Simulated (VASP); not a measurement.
RbAu under changes of volume

One of the cells (35.098 Å³/atom); the others are scaled copies at fixed shape and fractional positions:

```
CELL_PARAMETERS angstrom
4.12514 0.00000 0.00000
0.00000 4.12514 0.00000
0.00000 0.00000 4.12514
ATOMIC_POSITIONS crystal
Au 0.00000 0.00000 0.00000
Rb 0.50000 0.50000 0.50000
```

* Program: VASP 6.6.1
* Functional: PBE
* Potentials or basis: VASP PAW PBE potentials, release 64 (Au, Rb_sv)
* Cutoff: 520 eV
* k mesh: 7 × 7 × 7
* Occupations: fermi-dirac, width 0.05 eV
* Spin: no spin polarisation

```csv
volume (Å³/atom),energy over the lowest point (meV/atom),pressure (GPa),gap on the mesh (eV)
32.345,28.10,2.2,1.06
33.034,19.48,1.8,1.08
33.722,12.66,1.4,1.09
35.098,?,?,?
35.786,1.29,0.4,1.13
36.475,0.00,0.1,1.15
```

Question: What does the run at 35.098 Å³/atom give?

Answer: Energy over the lowest point 3.73 meV/atom; pressure 0.7 GPa; gap on the mesh 1.12 eV.

Worked out: A Birch-Murnaghan fit of order 3 (a polynomial in V^(-2/3)) to the other rows has its minimum at 36.99 Å³/atom, just outside them, with B0 = V·E''(V) = 12.0 GPa and B' = 4.9. It gives 3.73 meV/atom at 35.098 Å³/atom, against the run's 3.73, and -dE/dV = 0.7 GPa, against 0.7. A straight line through the other rows of the gap, of slope 0.713 eV per unit of ln V, gives 1.12 eV, against the run's 1.12.

Energies are extrapolated to zero smearing.

Caveats: spin-orbit coupling is left out, which moves the levels of the heavy elements; an odd mesh through Γ misses points on the zone boundary, where band edges often lie.

Time and hardware: 6 timed runs behind this (PBE equation of state; inputs of 2 atoms) took 16 to 19 s of wall time each (median 17 s), on one MPI rank of Intel Xeon Platinum 8488C (Sapphire Rapids). Launch command: `mpirun -np 1 vasp_std > vasp.out`. The hosts were shared with other jobs, which can slow a run.
